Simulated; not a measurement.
# Zr2CN (R-3m): notebook

The runs below take Zr2CN through elastic constants, density of states, with PBEsol.

All numbers are computed with an electronic-structure code; they aren't measurements. Logs are shortened: lines on timing, memory, paths and dates and some standing lists are left out, and cuts for length are marked.

**1. The crystal as given**

Symmetry: R-3m, No. 166, trigonal system. Conventional cell: a = 3.290 Å, b = 3.290 Å, c = 16.118 Å, α = 90.00°, β = 90.00°, γ = 120.00°. Around Zr (site symmetry 3m) lie 3 C at 2.32 Å and 3 N at 2.34 Å. N (site symmetry -3m) has 6 Zr at 2.34 Å as nearest neighbours. Around C (site symmetry -3m) lie 6 Zr at 2.32 Å.

The cell comes from a database or a generator and needn't be the stable form of this composition.

**2. Elastic constants, PBEsol**

input.yaml reads:

```yaml
crystal:
  lattice:
    - [1.644982798, 0.9497312612, 5.3726182906]
    - [-1.644982798, 0.9497312612, 5.3726182906]
    - [0.0, -1.8994625224, 5.3726182906]
  atoms:
    - { symbol: Zr, position: [0.25093274, 0.25093274, 0.25093274] }
    - { symbol: Zr, position: [0.74906726, 0.74906726, 0.74906726] }
    - { symbol: "N", position: [0.5, 0.5, 0.5] }
    - { symbol: C, position: [0.0, 0.0, 0.0] }
hamiltonian:
  xc: pbesol
  pseudopotentials: { kind: paw }
kpoints:
  mp_grid: { grid: [8, 8, 8] }
scf:
  occupations: { method: fermi_dirac, width: 0.05 }
output:
  forces: true
  stress: true
elastic:
  mode: relaxed_ion
  stencil: two_point
```

Potentials or basis: built-in PAW.

Started as:

```bash
$ dft run input.yaml --threads 2 --pin off --max-ram 5632MiB --backend cpu --events-out ev --progress --plain --runs-dir out
```

The program printed:

```text
Warning: RAYON_NUM_THREADS=2 ignored (pool sized by the plan → 2); use --threads N
Engine: dft, x86_64-unknown-linux-gnu
Pseudopotentials: kind: paw
Pseudopotential: Zr, paw, valence charge 12, recommended cutoff 420 eV (normal), Zr.paw
Pseudopotential: N, paw, valence charge 5, recommended cutoff 420 eV (normal), N.paw
Pseudopotential: C, paw, valence charge 4, recommended cutoff 420 eV (normal), C.paw
Functional definition: PBEsol
  exchange = pbesol_x
  correlation = pbesol_c
Crystal: 4 atoms, lattice volume = 50.362 Å³
Basis set: ecut = 420 eV, 1007 PW (Γ), exchange–correlation on 80×80×80 points (8 copies of the dense FFT grid, shifted against one another)
Bands: 21, of which v1, the nominal top of the filled ones, is band 17 counted from 1 (16 counted from 0)
Symmetry: 12 space group operations
Space group: R-3m (ITA 166), of the structure as read, at distance tolerance 3.7e-5 Å
k-points: 65 of 512
Non-local potential: Zr, projectors of the file, l = 0: 3, l = 1: 2, l = 2: 2, l = 3: 2
Non-local potential: N, projectors of the file, l = 0: 2, l = 1: 2, l = 2: 1
Non-local potential: C, projectors of the file, l = 0: 2, l = 1: 2, l = 2: 1
PAW form: soft (Blöchl's): semilocal exchange-correlation on the pseudo side does not see the compensation charge
PAW frozen core: Zr, regenerated for the run's functional, and the local potential with it (the file was generated under x = pbe(κ = 0.804, μ = 0.2195149727645171), c = pbe(β = 0.06672455060314922))
PAW frozen core: N, regenerated for the run's functional, and the local potential with it (the file was generated under x = pbe(κ = 0.804, μ = 0.2195149727645171), c = pbe(β = 0.06672455060314922))
PAW frozen core: C, regenerated for the run's functional, and the local potential with it (the file was generated under x = pbe(κ = 0.804, μ = 0.2195149727645171), c = pbe(β = 0.06672455060314922))
PAW one-centre angular grid: Zr, 590 points (default); XC on 64 Gauss nodes
PAW one-centre angular grid: N, 110 points (default); XC on 64 Gauss nodes
PAW one-centre angular grid: C, 110 points (default); XC on 64 Gauss nodes
Initial density: superposition of atomic densities (neutral atoms: chi_scale 0, normalization atom), corrected by the library's trained network
Initial wavefunctions: pseudopotential atomic-orbital guess
Functional: x = pbesol(κ = 0.804, μ = 0.12345679012345678), c = pbesol(β = 0.046)
SCF iter   1: F=—  HF=-8888.320174 eV  |F-HF|=—  |Δ(HF+E_count)|=         —  Δρ=1.21e-2  dr2=1.04e-1  ethr=1.77e-3  ⟨swp⟩=4.7  Hψ=5731  notcnv=0
preconditioner: auto → Kerker (q_TF=auto, 2.543 Å⁻¹)  [metal: Δε(μ)=0.094 eV  Ē_g=17.035 eV  σ=0.050 eV  W_gap=0.42  n_scr=16 (ndim 8)  ℏωp=28.2 eV  f_vac=0.000  D(μ)=0.50/eV (n_scr^D=2)]
[... 350 lines left out ...]
  E_core_change = 0.380640  (= ΣΔE_core)
  E_smearing   = -0.005063  (= −TS)
  E_closure    = 0.000000  (closes the sum)
  Σ components = -8888.298324   (vs F -8888.298324, Δ=0.00e0)
--- Forces (eV/Å), atoms counted from 1 ---
  atom   1  Zr     0.00000000     0.00000000     0.00000119
  atom   2  Zr     0.00000000    -0.00000000    -0.00000119
  atom   3  N      0.00000000    -0.00000000    -0.00000000
  atom   4  C     -0.00000000     0.00000000    -0.00000000
  max |Σ_I F_I| component: 2.12e-22 eV/Å
--- Stress (GPa, compression-positive) ---
       -6.157334       0.000000       0.000000
        0.000000      -6.157334      -0.000000
        0.000000      -0.000000      -5.738824
  P = ⅓ Tr σ = -6.0178 GPa (-60.178 kbar)
--- Band table (eV; the first three rows and the last of 65) ---
  k-point 0: bands = ["-32.7774", "-32.6593", "-11.4609", "-10.5610", "-10.5610", "-10.4780", "-10.4750", "-10.4750", "1.2270", "6.0443", "9.4971", "11.5780", "11.5780", "15.1023", "15.3106", "15.3106", "16.3021", "16.3021", "16.3026", "18.1517", "18.1517"]
  k-point 1: bands = ["-32.7616", "-32.6525", "-11.4019", "-10.6639", "-10.5993", "-10.5817", "-10.5017", "-10.4949", "1.3756", "5.9411", "9.8658", "11.7087", "11.7681", "13.8003", "14.4253", "14.6674", "16.1563", "17.1159", "17.1370", "18.6311", "18.9126"]
  k-point 2: bands = ["-32.7214", "-32.6378", "-11.2441", "-10.9071", "-10.8827", "-10.6296", "-10.5670", "-10.5507", "1.6414", "5.9335", "10.6092", "11.4669", "11.9647", "12.7274", "13.4382", "14.0138", "15.9522", "18.0644", "18.3797", "18.5798", "19.4484"]
  k-point 64: bands = ["-32.7216", "-32.7159", "-10.9984", "-10.9865", "-10.5219", "-10.5219", "-10.5148", "-10.5148", "1.5135", "5.4265", "11.6365", "12.0710", "12.1856", "12.1856", "13.5580", "13.5580", "17.4091", "17.6667", "17.6707", "17.6707", "17.8876"]
--- Elastic constants: 3 strain directions × 2 members + reference (group order 12) ---
  dense FFT box of the reference and of every strained cell: 40×40×40
  strains applied: 11, 33, 23; error gains: componentwise 1.00 (the most a stress slope's error grows in a printed constant), spectral 1.41 (1 for all six strains in a standard setting)
  reference relaxed by the batch: 4 steps; max|allowed force component| 7.39e-2 eV/Å at the deck's positions, 1.00e-6 at the last accepted step, 1.19e-6 by the solve of record
  largest displacement 2.5e-3 Å; the constants are those of the deck's cell at these positions:
  atoms:
    - { symbol: Zr, position: [0.25077812539201594, 0.25077812539201594, 0.2507781253920159] }
    - { symbol: Zr, position: [0.7492218746079842, 0.7492218746079842, 0.7492218746079842] }
    - { symbol: N, position: [0.5, 0.5, 0.5] }
    - { symbol: C, position: [5.255246147775653e-23, 5.2552461477755855e-23, 5.255246147774985e-23] }
  C = ∂σ_k/∂η_j (tension-positive GPa; Voigt order 11 22 33 23 13 12):
       460.256    102.820    119.461     15.747      0.000      0.000
       102.820    460.256    119.461    -15.747      0.000      0.000
       119.915    119.915    435.546      0.000      0.000      0.000
        15.729    -15.729      0.000    180.802      0.000      0.000
         0.000      0.000      0.000      0.000    180.802     15.729
        -0.000      0.000      0.000     -0.000     15.747    178.718
  reference stress σ⁰ (GPa):      6.157      6.157      5.739      0.000     -0.000     -0.000
  C* (energy form; C + prestress term) asymmetry max|C*_kj − C*_jk| = 3.537e-2 GPa — a small one proves nothing (zero by symmetry where the batch's group is 432, −43m or m−3m); a large one is finite-difference/SCF noise where every solve meets its electron count
  moduli (Voigt/Reuss/Hill, GPa): K = 226.72/226.70/226.71   G = 175.65/174.19/174.92   E = 417.41   ν = 0.193
  mechanically stable: yes (min eigenvalue of sym C = 163.99 GPa)
  strain η (Voigt 11):  stress-route row diagonal C_11 = 460.26 GPa, energy-path curvature d²(F+E_count+ΔE)/dδ²/Ω₀ = 459.99 GPa
         δ    σ_11 (GPa)             F (eV)   n_scf  n_hpsi   n_pw
    -2.000e-3       5.2304       -8888.3019117       5   43684   1015   relax 5 steps, max|allowed force component| 6.15e-7 eV/Å
     2.000e-3       7.0714       -8888.2941453       6   46416   1017   relax 2 steps, max|allowed force component| 3.25e-5 eV/Å
  strain η (Voigt 33):  stress-route row diagonal C_33 = 435.55 GPa, energy-path curvature d²(F+E_count+ΔE)/dδ²/Ω₀ = 435.60 GPa
         δ    σ_33 (GPa)             F (eV)   n_scf  n_hpsi   n_pw
    -2.000e-3       4.8648       -8888.3016672       5   18843   1011   relax 3 steps, max|allowed force component| 5.64e-8 eV/Å
     2.000e-3       6.6070       -8888.2944420       5   19031   1020   relax 3 steps, max|allowed force component| 9.21e-8 eV/Å
  strain η (Voigt 23):  stress-route row diagonal C_44 = 180.80 GPa, energy-path curvature d²(F+E_count+ΔE)/dδ²/Ω₀ = 177.89 GPa
         δ    σ_23 (GPa)             F (eV)   n_scf  n_hpsi   n_pw
    -2.000e-3      -0.3613       -8888.2982107       5   43898   1015   relax 3 steps, max|allowed force component| 4.08e-6 eV/Å
     2.000e-3       0.3619       -8888.2982082       5   43870   1015   relax 3 steps, max|allowed force component| 3.54e-7 eV/Å
```

elastic.tsv:

```text
[... 17 lines left out ...]
6	-4.1251570529e-61	3.1637027701e-61	6.3108872418e-30	-2.2187225685e-45	1.5746850199e1	1.7871783414e2	-4.1251570529e-61	3.1637027701e-61	6.3108872418e-30	-2.2187225685e-45	1.5746850199e1	1.7871783414e2	-4.0590454107e-21	1.3530151369e-21	-4.3140830754e-32	-3.5216227958e-37	-2.1428847302e-1	4.4712185816e-3
```

elastic_members.tsv:

```text
# convention: tension-positive GPa; Voigt order 11 22 33 23 13 12; engineering shear strains; stresses and constants hold the Pulay correction, whose part of sigma0, of c and of each member's stress the lines and columns named pulay_correction_..._gpa give (of c_energy it is that of c and, on the columns of strains 1 to 3, that of sigma0; of a layer's constants it is that of c in the plane, times a tenth of its plane spacing in ang); where a line pulay_correction_withheld stands none holds it
[... 13 lines left out ...]
3	2.0000000000e-3	6.1884680969e0	6.1240508608e0	5.7369507360e0	3.6189878002e-1	0.0000000000e0	0.0000000000e0	-8.8882982082e3	-8.8882956756e3	5	43870	1015	3	3.5405527391e-7	0.0000000000e0	-2.8623963094e-1	-2.8533238009e-1	-2.8668671832e-1	-3.5200742346e-4	-0.0000000000e0	-0.0000000000e0	9.7596091444e-5	0.0000000000e0
```

Run time: 3.2 min. Hardware: 2 threads of AMD EPYC 7R43 (Zen 3), shared host; peak memory 0.55 GiB.

Results:

* Free energy: -8888.2983 eV
* Pressure: -6.0 GPa
* Band gap on the k mesh: none (metal or under the smearing width)
* Voigt bulk modulus: 227 GPa

Stress tensor (GPa, compression positive):
```
-6.16  0.00  0.00
 0.00 -6.16  0.00
 0.00  0.00 -5.74
```

Elastic tensor in Voigt notation (GPa, in the Cartesian axes of the cell as first typed):
```
460 103 119  16   0   0
103 460 119 -16   0   0
120 120 436   0   0   0
 16 -16   0 181   0   0
  0   0   0   0 181  16
  0   0   0   0  16 179
```

Caveat: the cell is more than 3 GPa from zero pressure, which shifts response properties; elastic constants of metals need much finer meshes, so these are rough; the PAW data sets come from PBE, with cores solved anew for the run's functional, which leaves a small shift of forces and pressure.

**3. Density of states, PBEsol**

Changes to input.yaml since step 2:

```diff
@@ -17,2 +17,3 @@
   occupations: { method: fermi_dirac, width: 0.05 }
+  n_extra_bands: 10
 output:
@@ -20,4 +21,3 @@
   stress: true
-elastic:
-  mode: relaxed_ion
-  stencil: two_point
+  eigenvalues: true
+  dos: { projected: false, de: 0.05, nscf_kmesh: { grid: [12, 12, 12] } }
```

Potentials or basis: built-in PAW.

Started as:

```bash
$ dft run input.yaml --threads 2 --pin off --max-ram 5632MiB --backend cpu --events-out ev --progress --plain --runs-dir out
```

The program printed:

```text
Warning: RAYON_NUM_THREADS=2 ignored (pool sized by the plan → 2); use --threads N
basis.fft_grid_basis auto: the FFT boxes are laid along the combinations [[1, 0, -1], [0, 1, -1], [0, 0, 1]] of the cell's own vectors, 3.290, 3.290 and 5.699 Å long. The dense box has 24×24×40 points. Along the cell's own vectors, as sized, it would have 40×40×40, 2.78 times as many. Of the 12 symmetry operations that the crystal satisfies within crystal.symmetry.tolerance (time reversal apart; of a slab, those that keep its plane) the dense box along the cell's own vectors carries 12, and the one as laid loses 8 of those. basis.fft_grid_basis: typed keeps the cell's own vectors: state it where this run's energies or levels are differenced outside the engine with another run's, or held beside a run that keeps those vectors.
scf.n_extra_bands = 10 over 17 filled bands (N_el = 33.0): the run solves 27 bands
[... 8 set-up lines as earlier in the session ...]
Crystal: 4 atoms, lattice volume = 50.362 Å³
Basis set: ecut = 420 eV, 1007 PW (Γ), FFT grids on a1−a3, a2−a3, a3, exchange–correlation on 48×48×80 points (8 copies of the dense FFT grid, shifted against one another)
Bands: 27, of which v1, the nominal top of the filled ones, is band 17 counted from 1 (16 counted from 0)
[... 39 lines left out ...]
  E_hartree    = 368.048861
  E_xc         = -431.940164
  E_vxc        = -521.057288  (∫ρ·V_xc dr)
  E_paw        = -6015.733556  (= ΣΔE_a)
  E_vpaw       = -186.127892  (= ΣTr[D̂ρ^β])
  E_aug_tail   = 0.000138  (compensation charges beyond the density's cutoff)
  E_ewald      = -2697.269112
  E_core_change = 0.380640  (= ΣΔE_core)
  E_smearing   = -0.005041  (= −TS)
  E_closure    = 0.000000  (closes the sum)
  Σ components = -8888.298140   (vs F -8888.298140, Δ=0.00e0)
--- Forces (eV/Å), atoms counted from 1 ---
  atom   1  Zr     0.00000000    -0.00000000    -0.07387917
  atom   2  Zr     0.00000000     0.00000000     0.07387917
  atom   3  N      0.00000000     0.00000000    -0.00000000
  atom   4  C      0.00000000     0.00000000     0.00000000
  max |Σ_I F_I| component: 2.78e-17 eV/Å
--- Stress (GPa, compression-positive) ---
       -6.149109       0.000000       0.000000
        0.000000      -6.149109      -0.000000
        0.000000       0.000000      -5.626849
  P = ⅓ Tr σ = -5.9750 GPa (-59.750 kbar)
--- Band table (eV; the first three rows and the last of 65) ---
  k-point 0: bands = ["-32.7773", "-32.6591", "-11.4607", "-10.5610", "-10.5610", "-10.4777", "-10.4749", "-10.4749", "1.2347", "6.0396", "9.5001", "11.5870", "11.5870", "15.0986", "15.3007", "15.3007", "16.3018", "16.3018", "16.3035", "18.1520", "18.1520", "19.7873", "19.7873", "20.2844", "20.3890", "22.3036", "24.9854"]
  k-point 1: bands = ["-32.7615", "-32.6523", "-11.4017", "-10.6640", "-10.5991", "-10.5817", "-10.5015", "-10.4946", "1.3837", "5.9364", "9.8690", "11.7186", "11.7786", "13.7919", "14.4221", "14.6586", "16.1552", "17.1141", "17.1350", "18.6290", "18.9155", "19.3512", "19.6440", "20.1690", "21.6539", "23.1618", "24.5454"]
  k-point 2: bands = ["-32.7213", "-32.6376", "-11.2438", "-10.9070", "-10.8827", "-10.6297", "-10.5668", "-10.5504", "1.6507", "5.9275", "10.6130", "11.4771", "11.9773", "12.7189", "13.4365", "14.0027", "15.9484", "18.0686", "18.3787", "18.5768", "19.4422", "19.6216", "19.9013", "20.9612", "22.6552", "24.0236", "24.3835"]
  k-point 64: bands = ["-32.7224", "-32.7149", "-10.9933", "-10.9911", "-10.5225", "-10.5225", "-10.5140", "-10.5140", "1.5227", "5.4203", "11.6523", "12.0567", "12.2049", "12.2049", "13.5397", "13.5397", "17.4077", "17.6564", "17.6564", "17.6721", "17.9025", "17.9025", "21.0390", "21.0390", "22.4739", "22.4739", "22.8750"]
```

dos.tsv:

```text
# E-E_F[eV]	g_bin_mean(E)[states/eV]	N(E)
# format = dft-dos/2
# fermi_ev = 16.139373
# fermi_mp_grid = 12 12 12
# fermi_mp_shift = 0 0 0
# nscf_kmesh_grid = 12 12 12
# nscf_kmesh_shift = 0 0 0
# tetrahedron_fermi_ev = 16.139689
# g_bin_mean(E): the states in a bin one row spacing wide, centred on E, divided by that spacing. States that the method places at a single energy (under output.dos.method: tetrahedron, those of a tetrahedron whose four corners have one energy) are counted whole in the row whose bin holds that energy (on the edge of two bins, in the lower row). The sum of g_bin_mean over a run of rows, times the row spacing, is the number of states from half a spacing under the first of them to half a spacing over the last (a plain sum, not the trapezoid rule).
-49.416697	0.000000e0	0.000000e0
-49.366697	0.000000e0	0.000000e0
-49.316697	0.000000e0	0.000000e0
-49.266697	0.000000e0	0.000000e0
-49.216697	0.000000e0	0.000000e0
-49.166697	0.000000e0	0.000000e0
[... 1203 lines left out ...]
11.033303	0.000000e0	5.400000e1
11.083303	0.000000e0	5.400000e1
```

It took 6.3 s on 2 threads of AMD EPYC 7R43 (Zen 3), shared host; peak memory 0.42 GiB.

Results:

| Item | Value |
| --- | --- |
| Free energy | -8888.2981 eV |
| Pressure | -6.0 GPa |
| Largest force | 0.074 eV/Å |
| Band gap on the k mesh | none (metal or under the smearing width) |
| Density of states at the Fermi level | 1.06 states/eV per cell |

Forces in eV/Å, atoms in the order of the input:
```
Zr   0.000  0.000 -0.074
Zr   0.000  0.000  0.074
N    0.000  0.000  0.000
C    0.000  0.000  0.000
```

States per cell in windows of 0.5 eV (zero at the Fermi level; states under -8 eV left out):
```csv
from (eV),total
-8.0,0.00
-7.5,0.00
-7.0,0.03
-6.5,0.32
-6.0,1.06
-5.5,0.85
-5.0,1.64
-4.5,2.12
-4.0,0.98
-3.5,2.37
-3.0,1.45
-2.5,0.85
-2.0,0.31
-1.5,0.24
-1.0,0.33
-0.5,0.50
0.0,0.56
0.5,0.65
1.0,0.80
1.5,0.95
2.0,1.03
2.5,1.26
3.0,1.77
3.5,2.33
4.0,1.92
4.5,1.87
5.0,0.60
5.5,0.76
6.0,1.20
6.5,1.13
7.0,1.12
7.5,1.07
```

Caveat: the PAW data sets come from PBE, with cores solved anew for the run's functional, which leaves a small shift of forces and pressure; the density of states is complete only up to the lowest level of the last band computed.
